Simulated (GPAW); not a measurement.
BaTaO3:

```
Ta Ba O
1.0
     4.13085    0.00000    0.00000
     0.00000    4.13085    0.00000
     0.00000    0.00000    4.13085
Ta Ba O
1 1 3
Direct
  0.50000 0.50000 0.50000
  0.00000 0.00000 0.00000
  0.50000 0.50000 0.00000
  0.50000 0.00000 0.50000
  0.00000 0.50000 0.50000
```

The cell comes from a database or a generator and needn't be the stable form of this composition.

Base run:

* Program: GPAW 26.7.0
* Functional: PBEsol
* Potentials or basis: PAW data sets generated in the run's folder for this functional
* Cutoff: 800 eV
* Basis: pw
* k mesh: 7 × 7 × 7
* Occupations: fermi-dirac, width 0.05 eV
* Spin: no spin polarisation
* Hubbard terms: Ta d U = 2 eV

Its results: pressure -5.5 GPa.

The run is repeated on the same cell with these changes: hubbard terms from Ta d U = 2 eV to Ta d U = 6 eV. What comes out?

Pressure -1.9 GPa.

Caveats: an odd number of electrons without spin polarisation forces a metal; a magnetic or distorted state may lie lower; U without spin polarisation on a metal has little footing.

Cost: of two timed runs behind this (PBEsol+U band structure; inputs of 5 atoms), the shorter took 4 min of wall time and the longer 4.2 min, on one thread of Intel Xeon Platinum 8488C (Sapphire Rapids). The hosts were shared with other jobs.
